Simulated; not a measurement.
# Ta2CN (P4/mmm): further runs

Runs on Ta2CN. Level: PBEsol. Tasks: band structure, phonons.

Everything below comes from runs of the program. Logs are shortened: lines on timing, memory, paths and dates and some standing lists are left out, and cuts for length are marked.

### Step 1. The crystal as given

It takes space group P4/mmm (No. 123, tetragonal). Conventional cell: a = 3.147 Å, b = 3.147 Å, c = 4.458 Å, α = 90.00°, β = 90.00°, γ = 90.00°. Around Ta (site symmetry 4/mmm) lie 4 C at 2.23 Å and 2 N at 2.23 Å. Around Ta (site symmetry 4/mmm) lie 4 N at 2.23 Å and 2 C at 2.23 Å. N (site symmetry 4/mmm) has 6 Ta at 2.23 Å as nearest neighbours. C (site symmetry 4/mmm) is surrounded by 6 Ta at 2.23 Å.

The cell comes from a database or a generator and needn't be the stable form of this composition.

### Step 2. Band structure, PBEsol, spin-orbit coupling, no magnetisation

File input.yaml:

```yaml
crystal:
  lattice:
    - [3.146767, 0.0, 0.0]
    - [0.0, 3.146767, 0.0]
    - [0.0, 0.0, 4.4577]
  atoms:
    - { symbol: Ta, position: [0.5, 0.5, 0.5] }
    - { symbol: Ta, position: [0.0, 0.0, 0.0] }
    - { symbol: "N", position: [0.5, 0.5, 0.0] }
    - { symbol: C, position: [0.0, 0.0, 0.5] }
hamiltonian:
  xc: pbesol
  pseudopotentials: { kind: paw_fr }
magnetization:
  noncollinear: true
  spin_orbit: true
kpoints:
  mp_grid: { grid: [8, 8, 6] }
  band_path:
    path:
      - [[0.0, 0.0, 0.0], [0.0, 0.5, 0.0], [0.5, 0.5, 0.0], [0.0, 0.0, 0.0], [0.0, 0.0, 0.5], [0.0, 0.5, 0.5], [0.5, 0.5, 0.5], [0.0, 0.0, 0.5]]
      - [[0.0, 0.5, 0.0], [0.0, 0.5, 0.5]]
      - [[0.5, 0.5, 0.0], [0.5, 0.5, 0.5]]
    npoints: 14
scf:
  occupations: { method: fermi_dirac, width: 0.05 }
  n_extra_bands: 10
output:
  forces: true
  stress: true
  eigenvalues: true
  fatbands: false
  write_density: true
  write_potential: true
  elf: true
  volumetric_format: npy
```

Potentials or basis: built-in PAW.

On the command line:

```
> dft run input.yaml --threads 2 --pin off --max-ram 5632MiB --backend cpu --events-out ev --progress --plain --runs-dir out
```

Output:

```text
Warning: RAYON_NUM_THREADS=2 ignored (pool sized by the plan → 2); use --threads N
scf.n_extra_bands = 10 over 35 filled bands (N_el = 35.0): the run solves 45 bands
Engine: dft, aarch64-unknown-linux-gnu
Pseudopotentials: kind: paw_fr
Pseudopotential: Ta, paw_fr, valence charge 13, recommended cutoff 420 eV (normal), Ta.paw#standard-fr
Pseudopotential: N, paw_fr, valence charge 5, recommended cutoff 420 eV (normal), N.paw#standard-fr
Pseudopotential: C, paw_fr, valence charge 4, recommended cutoff 420 eV (normal), C.paw#standard-fr
Functional definition: PBEsol
  exchange = pbesol_x
  correlation = pbesol_c
non-collinear run that drives no moment, with spin-orbit: no starting moment large enough to seed its density (crystal.atoms[].spin), no starting occupations that ask for one, no magnetisation constraint and no magnetic field, so the semilocal B_xc is pinned to zero
Crystal: 4 atoms, lattice volume = 44.141 Å³
Basis set: ecut = 420 eV, 855 PW (Γ), exchange–correlation on 48×48×60 points (8 copies of the dense FFT grid, shifted against one another)
Bands: 45, of which v1, the nominal top of the filled ones, is band 35 counted from 1 (34 counted from 0)
Symmetry: 16 space group operations + 16 with time reversal
Magnetic group: BNS 123.340 (UNI 1000), of the structure as read, at distance tolerance 3.5e-5 Å
k-points: 60 of 384
Projection manifold: j_resolved (fully-relativistic pseudo-atomic orbitals)
Non-local potential: Ta, projectors of the file, l = 0: 3, l = 1: 4, l = 2: 4, l = 3: 2
Non-local potential: N, projectors of the file, l = 0: 2, l = 1: 4, l = 2: 2
Non-local potential: C, projectors of the file, l = 0: 2, l = 1: 4, l = 2: 2
PAW form: soft (Blöchl's): semilocal exchange-correlation on the pseudo side does not see the compensation charge
PAW frozen core: Ta, regenerated for the run's functional, and the local potential with it (the file was generated under x = pbe(κ = 0.804, μ = 0.2195149727645171), c = pbe(β = 0.06672455060314922))
PAW frozen core: N, regenerated for the run's functional, and the local potential with it (the file was generated under x = pbe(κ = 0.804, μ = 0.2195149727645171), c = pbe(β = 0.06672455060314922))
PAW frozen core: C, regenerated for the run's functional, and the local potential with it (the file was generated under x = pbe(κ = 0.804, μ = 0.2195149727645171), c = pbe(β = 0.06672455060314922))
PAW one-centre angular grid: Ta, 590 points (default); XC on 64 Gauss nodes
PAW one-centre angular grid: N, 110 points (default); XC on 64 Gauss nodes
PAW one-centre angular grid: C, 110 points (default); XC on 64 Gauss nodes
Initial density: superposition of atomic densities (chi_scale 0.1, normalization cell, long waves kept (reshape's long-wave potential 0.01 eV rms))
Initial wavefunctions: pseudopotential atomic-orbital guess
Functional: x = pbesol(κ = 0.804, μ = 0.12345679012345678), c = pbesol(β = 0.046)
SCF iter   1: F=—  HF=-20287.513064 eV  |F-HF|=—  |Δ(HF+E_count)|=         —  Δρ=9.42e-2  dr2=7.43e0  dr2_m=0.00e0 (ungated)  ethr=3.10e-3  |M|=0.00e0 ∫|m|=0.00e0 μB  |m|>n=0.0e0 m-floor=0.0e0 τ_xc=0.0e0  β_m=0.30  ⟨swp⟩=5.6  Hψ=12175  notcnv=0  defer=24
preconditioner: auto → none  [insulator: Δε(μ)=0.173 eV  Ē_g=9.728 eV  σ=0.050 eV  W_gap=0.63  n_scr=14 (ndim 8)  ℏωp=24.4 eV  f_vac=0.000  D(μ)=0.55/eV (n_scr^D=2)  ε∞_Penn≈7.3]
SCF iter   2: F=—  HF=-20285.949019 eV  |F-HF|=—  |Δ(HF+E_count)|=    1.56e0  Δρ=3.71e-2  dr2=7.68e-1  dr2_m=0.00e0 (ungated)  ethr=3.10e-3  |M|=0.00e0 ∫|m|=0.00e0 μB  |m|>n=0.0e0 m-floor=0.0e0 τ_xc=0.0e0  β_m=0.28  ⟨swp⟩=4.0  Hψ=6177  notcnv=0  defer=123
preconditioner: auto → Kerker (q_TF=auto, 2.625 Å⁻¹)  [metal: Δε(μ)=0.077 eV  Ē_g=9.257 eV  σ=0.050 eV  W_gap=0.37  n_scr=14 (ndim 8)  ℏωp=24.4 eV  f_vac=0.000  D(μ)=0.90/eV (n_scr^D=2)]
spin=Noncollinear: Kerker preconditioning applied to the charge; magnetization (m_x, m_y, m_z) channels mix plain (no charge-response kernel on spin).
SCF iter   3: F=—  HF=-20285.863034 eV  |F-HF|=—  |Δ(HF+E_count)|=   8.60e-2  Δρ=2.46e-2  dr2=2.06e-1  dr2_m=0.00e0 (ungated)  ethr=2.20e-3  |M|=0.00e0 ∫|m|=0.00e0 μB  |m|>n=0.0e0 m-floor=0.0e0 τ_xc=0.0e0  β_m=0.61  ⟨swp⟩=2.3  Hψ=3714  notcnv=0  defer=105
SCF iter   4: F=—  HF=-20285.855600 eV  |F-HF|=—  |Δ(HF+E_count)|=   7.43e-3  Δρ=4.44e-3  dr2=5.10e-3  dr2_m=0.00e0 (ungated)  ethr=5.88e-4  |M|=0.00e0 ∫|m|=0.00e0 μB  |m|>n=0.0e0 m-floor=0.0e0 τ_xc=0.0e0  β_m=0.68  ⟨swp⟩=3.0  Hψ=4050  notcnv=0  defer=111
SCF iter   5: F=—  HF=-20285.855346 eV  |F-HF|=—  |Δ(HF+E_count)|=   2.54e-4  Δρ=1.35e-3  dr2=5.95e-4  dr2_m=0.00e0 (ungated)  ethr=1.46e-5  |M|=0.00e0 ∫|m|=0.00e0 μB  |m|>n=0.0e0 m-floor=0.0e0 τ_xc=0.0e0  β_m=0.70  ⟨swp⟩=2.2  Hψ=3962  notcnv=0  defer=108
SCF iter   6: F=—  HF=-20285.855299 eV  |F-HF|=—  |Δ(HF+E_count)|=   4.70e-5  Δρ=3.66e-4  dr2=4.23e-5  dr2_m=0.00e0 (ungated)  ethr=1.70e-6  |M|=0.00e0 ∫|m|=0.00e0 μB  |m|>n=0.0e0 m-floor=0.0e0 τ_xc=0.0e0  β_m=0.85  ⟨swp⟩=2.2  Hψ=3648  notcnv=0  defer=108
SCF iter   7: F=—  HF=-20285.855303 eV  |F-HF|=—  |Δ(HF+E_count)|=   3.85e-6  Δρ=9.63e-5  dr2=4.40e-6  dr2_m=0.00e0 (ungated)  ethr=1.21e-7  |M|=0.00e0 ∫|m|=0.00e0 μB  |m|>n=0.0e0 m-floor=0.0e0 τ_xc=0.0e0  β_m=0.84  ⟨swp⟩=2.0  Hψ=3783  notcnv=0  defer=108
SCF iter   8: F=—  HF=-20285.855302 eV  |F-HF|=—  |Δ(HF+E_count)|=   9.11e-7  Δρ=1.92e-5  dr2=1.31e-7  dr2_m=0.00e0 (ungated)  ethr=1.26e-8  |M|=0.00e0 ∫|m|=0.00e0 μB  |m|>n=0.0e0 m-floor=0.0e0 τ_xc=0.0e0  β_m=0.92  ⟨swp⟩=2.0  Hψ=3612  notcnv=0  defer=108
SCF iter   9: F=-20285.855302 eV  HF=-20285.855302 eV  |F-HF|=9.50e-10  |Δ(HF+E_count)|=   7.06e-9  Δρ=2.47e-6  dr2=2.37e-9  dr2_m=0.00e0 (ungated)  ethr=2.86e-10  |M|=0.00e0 ∫|m|=0.00e0 μB  |m|>n=0.0e0 m-floor=0.0e0 τ_xc=0.0e0  ⟨swp⟩=14.7  Hψ=17862  notcnv=0
SCF 1 converged in 9 iterations: F = -20285.855302 eV  dr2 = 2.37e-9
NSCF: frozen V_eff on 129 k-points
SCF converged after 9 iterations
Magnetization: |M| = 0.0000 μB,  M = (+0.0000, +0.0000, +0.0000) μB
Absolute magnetization: 0.0000 μB (∫|m|)
  site 0: m = (+0.0000, +0.0000, +0.0000) μB, |m| = 0.0000 μB  (R = 0.92 Å)
  site 1: m = (+0.0000, +0.0000, +0.0000) μB, |m| = 0.0000 μB  (R = 0.92 Å)
  site 2: m = (+0.0000, +0.0000, +0.0000) μB, |m| = 0.0000 μB  (R = 0.92 Å)
  site 3: m = (+0.0000, +0.0000, +0.0000) μB, |m| = 0.0000 μB  (R = 0.92 Å)
Free energy (F): -20285.855302 eV
Harris-Foulkes:  -20285.855302 eV  (|F-HF|=9.50e-10)
Internal energy: -20285.847149 eV  (E = F + TS)
E sigma→0 (E₀):  -20285.851226 eV
Entropy (-TS):   -0.008153 eV (-2.038 meV/atom)
Fermi energy:    20.342747 eV
--- Per-component energies (eV) ---
  E_band       = -132.117281
  E_kinetic    = 953.816960
  E_local      = -1167.201273  (includes V_loc(G=0)·N_el)
  E_nonlocal   = 99.117517
  E_hartree    = 391.705087
  E_xc         = -542.801293
  E_vxc        = -545.516934  (∫ρ·V_xc dr)
  E_paw        = -16800.813063  (= ΣΔE_a)
  E_vpaw       = -255.743427  (= ΣTr[D̂ρ^β])
  E_aug_tail   = 0.000344  (compensation charges beyond the density's cutoff)
  E_ewald      = -3220.157377
  E_core_change = 0.485948  (= ΣΔE_core)
  E_smearing   = -0.008153  (= −TS)
  E_closure    = 0.000000  (closes the sum)
  Σ components = -20285.855302   (vs F -20285.855302, Δ=0.00e0)
--- Forces (eV/Å), atoms counted from 1 ---
  atom   1  Ta    -0.00000000     0.00000000     0.00000000
  atom   2  Ta    -0.00000000    -0.00000000     0.00000000
  atom   3  N     -0.00000000     0.00000000     0.00000000
  atom   4  C     -0.00000000     0.00000000     0.00000000
  max |Σ_I F_I| component: 1.45e-26 eV/Å
--- Stress (GPa, compression-positive) ---
      -10.229185       0.000000       0.000000
        0.000000     -10.229185       0.000000
        0.000000       0.000000     -10.668477
  P = ⅓ Tr σ = -10.3756 GPa (-103.756 kbar)
--- Band table (eV; the first three rows and the last of 60) ---
  k-point 0: bands = ["-48.7342", "-48.7342", "-48.5209", "-48.5209", "-21.6896", "-21.6896", "-21.3942", "-21.3942", "-13.2252", "-13.2252", "-12.9514", "-12.9514", "-12.5746", "-12.5746", "-12.5320", "-12.5320", "2.4616", "2.4616", "6.4983", "6.4983", "14.3414", "14.3414", "15.3619", "15.3619", "16.1394", "16.1394", "16.4162", "16.4162", "18.3904", "18.3904", "18.4470", "18.4470", "18.4643", "18.4643", "18.8310", "18.8310", "18.9716", "18.9716", "19.2418", "19.2418", "20.6764", "20.6764", "20.6861", "20.6861", "22.5729"]
  k-point 1: bands = ["-48.7330", "-48.7330", "-48.5221", "-48.5221", "-21.6793", "-21.6793", "-21.4054", "-21.4054", "-13.1890", "-13.1890", "-12.9367", "-12.9367", "-12.6245", "-12.6245", "-12.5475", "-12.5475", "2.6262", "2.6262", "6.6314", "6.6314", "13.8616", "13.8616", "15.5165", "15.5165", "15.9610", "15.9610", "16.2532", "16.2532", "16.7303", "16.7303", "18.0122", "18.0122", "18.1554", "18.1554", "18.3908", "18.3908", "19.8135", "19.8135", "20.0323", "20.0323", "20.8001", "20.8001", "21.9314", "21.9314", "22.4221"]
  k-point 2: bands = ["-48.7307", "-48.7307", "-48.5245", "-48.5245", "-21.6558", "-21.6558", "-21.4307", "-21.4307", "-13.0877", "-13.0877", "-12.9029", "-12.9029", "-12.7529", "-12.7529", "-12.5826", "-12.5826", "2.9874", "2.9874", "6.9088", "6.9088", "13.0785", "13.0785", "14.7752", "14.7752", "15.7136", "15.7136", "15.9502", "15.9502", "16.0027", "16.0027", "17.4982", "17.4982", "17.6093", "17.6093", "17.9576", "17.9576", "21.0130", "21.0130", "21.1019", "21.1019", "21.4096", "21.4096", "22.0349", "22.0349", "22.5230"]
  k-point 59: bands = ["-48.6971", "-48.6971", "-48.4938", "-48.4938", "-21.7532", "-21.7532", "-21.5535", "-21.5535", "-13.2914", "-13.2914", "-13.0425", "-13.0425", "-13.0123", "-13.0123", "-12.9461", "-12.9461", "3.8265", "3.8265", "8.3383", "8.3383", "13.2993", "13.2993", "13.5838", "13.5838", "14.1550", "14.1550", "14.7240", "14.7240", "14.7641", "14.7641", "15.3066", "15.3066", "20.3348", "20.3348", "20.4885", "20.4885", "21.5780", "21.5780", "21.5805", "21.5805", "23.7258", "23.7258", "24.1751", "24.1751", "24.5222"]
```

Wall time 44 s (2 threads of Arm Neoverse V1, shared host); peak memory 0.63 GiB.

Results:

| Property | Result |
| --- | --- |
| Free energy | -20285.8553 eV |
| Pressure | -10.4 GPa |
| Band gap on the k mesh | none (metal or under the smearing width) |

Levels at the corners of the path, in eV from the Fermi level:
| point | band 34 | band 35 | band 36 | band 37 | band 38 | band 39 |
| --- | --- | --- | --- | --- | --- | --- |
| Γ | -1.88 | -1.51 | -1.51 | -1.37 | -1.37 | -1.10 |
| X | 0.58 | 0.73 | 0.73 | 0.85 | 0.85 | 1.93 |
| M | -2.66 | -1.97 | -1.97 | 2.23 | 2.23 | 2.23 |
| Γ | -1.88 | -1.51 | -1.51 | -1.37 | -1.37 | -1.10 |
| Z | -2.87 | -2.53 | -2.53 | 1.09 | 1.09 | 1.24 |
| R | 1.89 | 2.10 | 2.10 | 2.14 | 2.14 | 2.28 |
| A | -0.01 | 0.15 | 0.15 | 1.24 | 1.24 | 1.24 |
| Z | -2.87 | -2.53 | -2.53 | 1.09 | 1.09 | 1.24 |
| X | 0.58 | 0.73 | 0.73 | 0.85 | 0.85 | 1.93 |
| R | 1.89 | 2.10 | 2.10 | 2.14 | 2.14 | 2.28 |
| M | -2.66 | -1.97 | -1.97 | 2.23 | 2.23 | 2.23 |
| A | -0.01 | 0.15 | 0.15 | 1.24 | 1.24 | 1.24 |

Caveat: the pressure holds a Pulay correction of +0.4 GPa for the finite cutoff; the PAW data sets come from PBE, with cores solved anew for the run's functional, which leaves a small shift of forces and pressure.

(Part 1 of 2 ends here.)
